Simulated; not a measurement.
**MnNi3: the effect of target pressure**

MnNi3:

```
Ni Mn
1.0
     3.59300    0.00000    0.00000
     0.00000    3.59300    0.00000
     0.00000    0.00000    3.59300
Ni Mn
3 1
Direct
  0.50000 0.50000 0.00000
  0.50000 0.00000 0.50000
  0.00000 0.50000 0.50000
  0.00000 0.00000 0.00000
```

Alike in all runs:

| Property | Result |
| --- | --- |
| Program | unnamed code |
| Task | relaxation of cell and atoms |
| Functional | PBEsol |
| Potentials or basis | all-electron LAPW, scalar-relativistic |
| Basis error allowed | 0.002 eV/atom |
| k mesh | 7 × 7 × 7 |
| Occupations | fermi-dirac, width 0.05 eV |
| Spin | collinear spin, ferromagnetic start |
| Starting moments | [1.0, 1.0, 1.0, 4.0] μB |

Each run relaxes the cell or the atoms first.

Q: One run gave: relaxed volume 9.93 Å³/atom; moment 4.16 μB. Which target pressure did it use?
A. 0 GPa
B. 30 GPa
C. 10 GPa
D. 20 GPa
E. 5 GPa

A: D.

```csv
target pressure,relaxed volume (Å³/atom),moment (μB)
0 GPa,10.75,4.52
5 GPa,10.51,4.42
10 GPa,10.30,4.33
20 GPa,9.93,4.16
30 GPa,9.63,4.00
```

Caveats: the volume moved by over 15 % (some runs).

Run times: 5 timed runs behind this (PBEsol cell relaxation; inputs of 4 atoms) took 45 to 54 s of wall time each (median 51 s), on 4 threads of Arm Neoverse V2. The hosts were shared with other jobs. The program was a development build.
